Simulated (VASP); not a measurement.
# MgSiN2 (Pna2_1) in VASP: single point with PBEsol

Aim: the single point of MgSiN2 with PBEsol.

All numbers are computed with VASP 6.6.1; they aren't measurements. Logs are shortened: lines on timing, memory, paths and dates and some standing lists are left out, and cuts for length are marked.

**1. The cell of the first run**

Symmetry: Pna2_1, No. 33, orthorhombic system. The conventional cell has a = 5.271 Å, b = 6.469 Å, c = 4.984 Å, α = 90.00°, β = 90.00°, γ = 90.00°. Within 2.3 Å of Si (site symmetry 1) lie 4 N at 1.74 to 1.76 Å. Within 2.7 Å of Mg (site symmetry 1) lie 4 N at 2.07 to 2.12 Å. Within 2.3 Å of N (site symmetry 1) lie 2 Si at 1.76 Å and 2 Mg at 2.10 to 2.12 Å. N (site symmetry 1) has 2 Si at 1.74 to 1.75 Å and 2 Mg at 2.07 Å within 2.3 Å.

**2. Single point, PBEsol**

The input, INCAR:

```
SYSTEM = MgSiN2
PREC = Accurate ; ENCUT = 600
EDIFF = 1E-6 ; ISMEAR = 0
SIGMA = 0.01 ; LREAL = .False.
LASPH = .True. ; NELM = 120
ALGO = Normal ; ISIF = 2
LWAVE = .False. ; LCHARG = .False.
GGA = PS ; NBANDS = 46
GGA_COMPAT = .False.
```

The input, KPOINTS:

```
Automatic mesh
0
Gamma
  4 3 4
  0 0 0
```

The input, POSCAR:

```
MgSiN2
1.0
    5.2707800000      0.0000000000      0.0000000000
    0.0000000000      6.4691600000      0.0000000000
    0.0000000000      0.0000000000      4.9840100000
Si Mg N
4 4 8
Direct
    0.5702785778      0.3744332113     -0.0005463876
    0.4297214222      0.6255667887      0.4994536124
    0.9297214222      0.8744332113      0.4994536124
    0.0702785778      0.1255667887     -0.0005463876
    0.5839102719      0.8772722864      0.9874207934
    0.4160897281      0.1227277136      0.4874207934
    0.9160897281      0.3772722864      0.4874207934
    0.0839102719      0.6227277136      0.9874207934
    0.6085705662      0.8446764335      0.4098776318
    0.3914294338      0.1553235665      0.9098776318
    0.8914294338      0.3446764335      0.9098776318
    0.1085705662      0.6553235665      0.4098776318
    0.5482999259      0.4043753788      0.3472479624
    0.4517000741      0.5956246212      0.8472479624
    0.9517000741      0.9043753788      0.8472479624
    0.0482999259      0.0956246212      0.3472479624
```

Potentials or basis: VASP PAW PBE potentials, release 64 (Si, Mg, N).

Launch:

```bash
cat potpaw_PBE.64/Si/POTCAR potpaw_PBE.64/Mg/POTCAR potpaw_PBE.64/N/POTCAR > POTCAR
mpirun -np 1 vasp_std > vasp.out
```

OUTCAR:

```text
SYSTEM = MgSiN2
   PREC = Accurate
   ENCUT = 600
   EDIFF = 1E-6
   ISMEAR = 0
   LREAL = .False.
   LASPH = .True.
   NELM = 120
   ISIF = 2
   GGA = PS

 ion  position               nearest neighbor table
   1  0.570  0.374  0.999-  14 1.74  13 1.75  10 1.76  11 1.76   8 3.03   6 3.04   7 3.04   2 3.07
                             2 3.07   4 3.09   4 3.09   6 3.13   7 3.14   8 3.15   5 3.22   5 3.25
   2  0.430  0.626  0.499-  13 1.74  14 1.75   9 1.76  12 1.76   7 3.03   5 3.04   8 3.04   1 3.07
                             1 3.07   3 3.09   3 3.09   5 3.13   8 3.14   7 3.15   6 3.22   6 3.25
   3  0.930  0.874  0.499-  16 1.74  15 1.75  12 1.76   9 1.76   6 3.03   8 3.04   5 3.04   4 3.07
                             4 3.07   2 3.09   2 3.09   8 3.13   5 3.14   6 3.15   7 3.22   7 3.25
   4  0.070  0.126  0.999-  15 1.74  16 1.75  11 1.76  10 1.76   5 3.03   7 3.04   6 3.04   3 3.07
                             3 3.07   1 3.09   1 3.09   7 3.13   6 3.14   5 3.15   8 3.22   8 3.25
   5  0.584  0.877  0.987-  15 2.07  14 2.07  10 2.10   9 2.12   4 3.03   2 3.04   3 3.04   6 3.08
                             6 3.08   8 3.11   8 3.11   2 3.13   3 3.14   4 3.15   1 3.22   1 3.25
   6  0.416  0.123  0.487-  16 2.07  13 2.07   9 2.10  10 2.12   3 3.03   1 3.04   4 3.04   5 3.08
                             5 3.08   7 3.11   7 3.11   1 3.13   4 3.14   3 3.15   2 3.22   2 3.25
   7  0.916  0.377  0.487-  13 2.07  16 2.07  12 2.10  11 2.12   2 3.03   4 3.04   1 3.04   8 3.08
                             8 3.08   6 3.11   6 3.11   4 3.13   1 3.14   2 3.15   3 3.22   3 3.25
   8  0.084  0.623  0.987-  14 2.07  15 2.07  11 2.10  12 2.12   1 3.03   3 3.04   2 3.04   7 3.08
                             7 3.08   5 3.11   5 3.11   3 3.13   2 3.14   1 3.15   4 3.22   4 3.25
   9  0.609  0.845  0.410-   2 1.76   3 1.76   6 2.10   5 2.12
  10  0.391  0.155  0.910-   1 1.76   4 1.76   5 2.10   6 2.12
  11  0.891  0.345  0.910-   4 1.76   1 1.76   8 2.10   7 2.12
  12  0.109  0.655  0.410-   3 1.76   2 1.76   7 2.10   8 2.12
  13  0.548  0.404  0.347-   2 1.74   1 1.75   7 2.07   6 2.07
  14  0.452  0.596  0.847-   1 1.74   2 1.75   8 2.07   5 2.07
  15  0.952  0.904  0.847-   4 1.74   3 1.75   5 2.07   8 2.07
  16  0.048  0.096  0.347-   3 1.74   4 1.75   6 2.07   7 2.07

  LATTYP: Found a simple orthorhombic cell.
 ALAT       =     4.9840100000
 B/A-ratio  =     1.0575380065
 C/A-ratio  =     1.2979829495

  Lattice vectors:

 A1 = (   0.0000000000,   0.0000000000,   4.9840100000)
 A2 = (   5.2707800000,   0.0000000000,   0.0000000000)
 A3 = (   0.0000000000,   6.4691600000,   0.0000000000)

Analysis of symmetry for initial positions (statically):
=====================================================================
 Subroutine PRICEL returns:
 Original cell was already a primitive cell.

 Routine SETGRP: Setting up the symmetry group for a
 simple orthorhombic supercell.

 Subroutine GETGRP returns: Found  4 space group operations
 (whereof  1 operations were pure point group operations)
 out of a pool of  8 trial point group operations.

The static configuration has the point symmetry C_1 .
 The point group associated with its full space group is C_2v.

Analysis of symmetry for dynamics (positions and initial velocities):
=====================================================================
 Subroutine PRICEL returns:
 Original cell was already a primitive cell.

 Routine SETGRP: Setting up the symmetry group for a
 simple orthorhombic supercell.

 Subroutine GETGRP returns: Found  4 space group operations
 (whereof  1 operations were pure point group operations)
 out of a pool of  8 trial point group operations.

The dynamic configuration has the point symmetry C_1 .
 The point group associated with its full space group is C_2v.

 Subroutine INISYM returns: Found  4 space group operations
 (whereof  1 operations are pure point group operations),
 and found     1 'primitive' translations

----------------------------------------------------------------------------------------

                                     Primitive cell

  volume of cell :     169.9424

  direct lattice vectors                    reciprocal lattice vectors
     5.270780000  0.000000000  0.000000000     0.189725240  0.000000000  0.000000000
     0.000000000  6.469160000  0.000000000     0.000000000  0.154579574  0.000000000
     0.000000000  0.000000000  4.984010000     0.000000000  0.000000000  0.200641652

  length of vectors
     5.270780000  6.469160000  4.984010000     0.189725240  0.154579574  0.200641652

  position of ions in fractional coordinates (direct lattice)
     0.570278578  0.374433211  0.999453612
     0.429721422  0.625566789  0.499453612
     0.929721422  0.874433211  0.499453612
     0.070278578  0.125566789  0.999453612
     0.583910272  0.877272286  0.987420793
     0.416089728  0.122727714  0.487420793
[... 8 lines left out ...]
     0.951700074  0.904375379  0.847247962
     0.048299926  0.095624621  0.347247962

  ion indices of the primitive-cell ions
   primitive index   ion index
                 1           1
                 2           2
                 3           3
                 4           4
                 5           5
                 6           6
[... 8 lines left out ...]
                15          15
                16          16

----------------------------------------------------------------------------------------

 KPOINTS: Automatic mesh

Automatic generation of k-mesh.
 Grid dimensions read from file:
 generate k-points for:    4    3    4

 Generating k-lattice:

  Cartesian coordinates                     Fractional coordinates (reciprocal lattice)
     0.047431310  0.000000000  0.000000000     0.250000000  0.000000000  0.000000000
     0.000000000  0.051526525  0.000000000     0.000000000  0.333333333  0.000000000
     0.000000000  0.000000000  0.050160413     0.000000000  0.000000000  0.250000000

  Length of vectors
     0.047431310  0.051526525  0.050160413

  Shift w.r.t. Gamma in fractional coordinates (k-lattice)
     0.000000000  0.000000000  0.000000000

 Subroutine IBZKPT returns following result:
 ===========================================

 Found     18 irreducible k-points:

 Following reciprocal coordinates:
            Coordinates               Weight
  0.000000  0.000000  0.000000      1.000000
  0.250000  0.000000  0.000000      2.000000
  0.500000  0.000000  0.000000      1.000000
  0.000000  0.333333  0.000000      2.000000
  0.250000  0.333333  0.000000      4.000000
  0.500000  0.333333  0.000000      2.000000
[... 10 lines left out ...]
  0.250000  0.333333  0.500000      4.000000
  0.500000  0.333333  0.500000      2.000000
   k-points           NKPTS =     18   k-points in BZ     NKDIM =     18   number of bands    NBANDS=     46
   number of dos      NEDOS =    301   number of ions     NIONS =     16
   total plane-waves  NPLWV =  90720
   dimension x,y,z NGX =    42 NGY =   54 NGZ =   40
   dimension x,y,z NGXF=    84 NGYF=  108 NGZF=   80
   ions per type =               4   4   8
   NGX,Y,Z   is equivalent  to a cutoff of  13.25, 13.88, 13.34 a.u.
   NGXF,Y,Z  is equivalent  to a cutoff of  26.49, 27.75, 26.68 a.u.
 SYSTEM =  MgSiN2
   PREC   = accura    normal or accurate (medium, high low for compatibility)
   ISTART =      0    job   : 0-new  1-cont  2-samecut
   ICHARG =      2    charge: 1-file 2-atom 10-const
   ISPIN  =      1    spin polarized calculation?
   LNONCOLLINEAR =      F non collinear calculations
   LSORBIT =      F    spin-orbit coupling
   LASPH  =      T    aspherical Exc in radial PAW
   ENCUT  =  600.0 eV  44.10 Ry    6.64 a.u.  10.53 12.92  9.95*2*pi/ulx,y,z
   NELM   =    120;   NELMIN=  2; NELMDL= -5     # of ELM steps
   EDIFF  = 0.1E-05   stopping-criterion for ELM
   LREAL  =      F    real-space projection
[... 7 lines left out ...]
   TEBEG  =    0.0;   TEEND  =   0.0 temperature during run
   PSTRESS=    0.0 pullay stress
   NELECT =      64.0000    total number of electrons
   NUPDOWN=      -1.0000    fix difference up-down
   EMIN   =  10.00;   EMAX   =-10.00  energy-range for DOS
   EFERMI =   0.00;   METHOD = LEGACY
   ISMEAR =     0;   SIGMA  =   0.01  broadening in eV -4-tet -1-fermi 0-gaus
   EFERMI_NEDOS =   21; number of points for ismear=-14 and -15
   IALGO  =     38    algorithm
   IMIX   =      4    mixing-type and parameters
     AMIX     =   0.40;   BMIX     =  1.00
     AMIX_MAG =   1.60;   BMIX_MAG =  1.00
  volume/ion in A,a.u.               =      10.62        71.68
  Fermi-wavevector in a.u.,A,eV,Ry     =   1.182227  2.234085 19.016333  1.397661
  Thomas-Fermi vector in A             =   2.318485
   LORBIT       =      0    0 simple, 1 ext, 2 COOP (PROOUT), +10 PAW based schemes
   GGA     = PS    functional components
   LHFCALC =     F    Hartree Fock is set to
   AEXX    =    0.0000 exact exchange contribution
   IVDW    =     0    specifies the selected vdW correction
   LEPSILON=     F    determine dielectric tensor
   LRPA    =     F    only Hartree local field effects (RPA)
 non-spin polarized calculation
 Gauss-broadening in eV      SIGMA  =   0.01
  energy-cutoff  :      600.00
  volume of cell :      169.94
 maximum number of plane-waves:      5707
   NGX = 21   NGY = 25   NGZ = 19

 number of electron      64.0000009 magnetization

 Free energy of the ion-electron system (eV)
  ---------------------------------------------------
  ext. energy  EPLUGINS =         0.00000000
  ---------------------------------------------------
  free energy    TOTEN  =      -119.26241157 eV

  energy without entropy =     -119.26241157  energy(sigma->0) =     -119.26241157

 E-fermi :   5.0064     XC(G=0): -10.9252

 val. band max:        4.9591351149   @ k =   0.0000   0.3333   0.5000
 cond. band min:       9.1009395396   @ k =   0.0000   0.0000   0.0000
 fundamental gap:      4.1418044247
 Fermi energy:         5.0064397229

 k-point     1 :       0.0000    0.0000    0.0000
  band No.  band energies     occupation
      1     -11.1809      2.00000
      2      -9.6907      2.00000
      3      -9.5766      2.00000
      4      -8.2427      2.00000
      5      -8.2323      2.00000
      6      -8.0838      2.00000
[... 36 lines left out ...]
     43      14.0400      0.00000
     44      14.1337      0.00000
[... 757 lines left out ...]
      3      -9.6857      2.00000
      4      -9.6857      2.00000
      5      -8.2740      2.00000
      6      -8.2740      2.00000
[... 36 lines left out ...]
     43      13.6148      0.00000
     44      13.6148      0.00000
 [bands above 44 left out]

------------------------ aborting loop because EDIFF is reached ----------------------------------------

  FORCE on cell =-STRESS in cart. coord.  units (eV):
  Direction    XX          YY          ZZ          XY          YZ          ZX
  --------------------------------------------------------------------------------------
  -------------------------------------------------------------------------------------
  Total        0.4544376      0.4369106      0.7265605      0.0000000      0.0000000      0.0000000
  in kB        4.2843326      4.1190919      6.8498441      0.0000000      0.0000000      0.0000000
  external PRESSURE =       5.0844229 kB  Pullay stress =       0.0000000 kB

 VOLUME and BASIS-vectors are now :
 -----------------------------------------------------------------------------
  energy-cutoff  :      600.00
  volume of cell :      169.94
      direct lattice vectors                 reciprocal lattice vectors
     5.270780000  0.000000000  0.000000000     0.189725240  0.000000000  0.000000000
     0.000000000  6.469160000  0.000000000     0.000000000  0.154579574  0.000000000
     0.000000000  0.000000000  4.984010000     0.000000000  0.000000000  0.200641652

 POSITION                                       TOTAL-FORCE (eV/Angst)
 -----------------------------------------------------------------------------------
      3.00581      2.42227      4.98129         0.010366      0.006986     -0.005834
      2.26497      4.04689      2.48928        -0.010366     -0.006986     -0.005834
      4.90036      5.65685      2.48928        -0.010366      0.006986     -0.005834
      0.37042      0.81231      4.98129         0.010366     -0.006986     -0.005834
      3.07766      5.67521      4.92132        -0.000171     -0.003001      0.003894
      2.19312      0.79395      2.42931         0.000171      0.003001      0.003894
[... 8 lines left out ...]
      5.01620      5.85055      4.22269        -0.009408     -0.022299      0.016746
      0.25458      0.61861      1.73069         0.009408      0.022299      0.016746
 -----------------------------------------------------------------------------------
    total drift:                               -0.000000      0.000000      0.000135

  FREE ENERGIE OF THE ION-ELECTRON SYSTEM (eV)
  ---------------------------------------------------
  free  energy   TOTEN  =      -119.2624115684 eV

  energy  without entropy=     -119.2624115684  energy(sigma->0) =     -119.26241157
```

Wall time 2.4 min (1 thread of AMD EPYC 7R13 (Zen 3), shared host); peak memory 0.33 GiB.

What came out:

| Quantity | Value |
| --- | --- |
| Free energy | -119.2624 eV |
| Pressure | 0.5 GPa |
| Largest force | 0.029 eV/Å |
| Band gap on the k mesh | 4.14 eV (least direct gap 4.51 eV) |

Forces in eV/Å, atoms in the order of the input:
```
Si   0.010  0.007 -0.006
Si  -0.010 -0.007 -0.006
Si  -0.010  0.007 -0.006
Si   0.010 -0.007 -0.006
Mg   0.000 -0.003  0.004
Mg   0.000  0.003  0.004
Mg   0.000 -0.003  0.004
Mg   0.000  0.003  0.004
N   -0.004  0.013 -0.015
N    0.004 -0.013 -0.015
N    0.004  0.013 -0.015
N   -0.004 -0.013 -0.015
N    0.009 -0.022  0.017
N   -0.009  0.022  0.017
N   -0.009 -0.022  0.017
N    0.009  0.022  0.017
```

Levels at points of the mesh, in eV from the valence-band top:
```csv
k point,band 30,band 31,band 32,band 33,band 34,band 35
"(0.00, 0.00, 0.00)",-0.51,-0.41,-0.37,4.14,5.36,5.51
"(0.50, 0.00, 0.00)",-0.39,-0.35,-0.35,5.11,5.11,6.03
"(0.00, 0.00, 0.50)",-0.61,-0.38,-0.38,5.30,5.30,5.90
"(0.50, 0.00, 0.50)",-0.42,-0.42,-0.42,5.34,5.34,5.34
```

Caveat: the PAW data sets were made with another functional, which shifts forces and pressure a little. As with any semilocal functional, this PBEsol gap is likely too small.
